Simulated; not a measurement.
Li2O: the effect of functional

Crystal: Li2O.

```
O Li
1.0
     0.00000    2.29541    2.29541
     2.29541    0.00000    2.29541
     2.29541    2.29541    0.00000
O Li
1 2
Direct
  0.00000 0.00000 0.00000
  0.25000 0.25000 0.25000
  0.75000 0.75000 0.75000
```

The cell comes from a database or a generator and needn't be the stable form of this composition.

The cell isn't the ideal one: volume scaled by 0.96.

Alike in all runs:

| Item | Value |
| --- | --- |
| Program | unnamed code |
| Task | single point |
| Potentials or basis | all-electron LAPW, scalar-relativistic |
| Basis error allowed | 0.002 eV/atom |
| k mesh | 10 × 10 × 10 |
| Occupations | fermi-dirac, width 0.05 eV |
| Spin | no spin polarisation |

```csv
functional,cutoff,gap on the mesh (eV),pressure (GPa)
LDA,260 eV (chosen from the basis error),4.84,-5.2
PBEsol,260 eV (chosen from the basis error),4.87,-0.7
r2SCAN,261 eV (chosen from the basis error),?,?
```

What does the run with functional r2SCAN give?

gap on the mesh 5.74 eV; pressure -1.0 GPa.

A k mesh can miss the band edges.

Wall-clock times with 3 atoms in the input: LDA single point, 2.2 s; PBEsol single point, 2.3 s; r2SCAN single point, 2.9 s. They ran on 2 threads of Arm Neoverse V1. Each time covers all that its run computed. The hosts were shared with other jobs. The program was a development build.
